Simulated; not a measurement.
How far is PAW off for MgTl?

```xyz
2
Lattice="3.6378 0.0000 0.0000 0.0000 3.6378 0.0000 0.0000 0.0000 3.6378" Properties=species:S:1:pos:R:3 pbc="T T T"
Mg    0.0000    0.0000    0.0000
Tl    1.8189    1.8189    1.8189
```

Atom numbers follow the list: Mg1, Tl2.

Structure from Materials Project entry mp-11498 (possibly hypothetical), not relaxed further.

No spin–orbit coupling, which matters for the heavy atoms here.

Levels of theory: DFT, PBE, PAW with the program's default frozen-core files, scalar-relativistic; DFT, PBE, all-electron PAW with datasets made for the crystal, scalar-relativistic; DFT, PBE, all-electron LAPW, scalar-relativistic.

For PAW: a Γ-centred 11×11×11 k mesh, Fermi–Dirac smearing of 0.08 eV, cutoff 420 eV, no spin polarisation. The crystal-made all-electron datasets (AE datasets) take a cutoff of 240 eV at this cell. LAPW targets a basis error of 1 meV/atom. The runs share mesh, smearing and spin set-up. Plane-wave (PAW) pressures include the program's estimate of the Pulay term.

Stress and pressure are positive in compression.

Levels count from the Fermi level.

```
                      quantity     PAW  AE datasets    LAPW
                pressure (GPa)    1.75         1.75    1.75
highest filled level at R (eV)  -0.255       -0.254  -0.254
  lowest empty level at R (eV)   2.053        2.053   2.053
highest filled level at X (eV)  -4.877       -4.877  -4.877
  lowest empty level at X (eV)   4.670        4.671   4.671
```

PAW's pressure differs from the LAPW value by about 0.01 GPa or less. Datasets made for the crystal and LAPW share parts of one code, so their agreement isn't an independent check.

Run times: 3 timed runs behind this (inputs of 2 atoms) took 13 to 23 s of wall time each, on one thread (processor not recorded). Launch command: `dft run input.yaml --threads 1 --pin off --max-ram 2048MiB --backend cpu --events-out ev --progress --plain --runs-dir out`. The program was a development build.
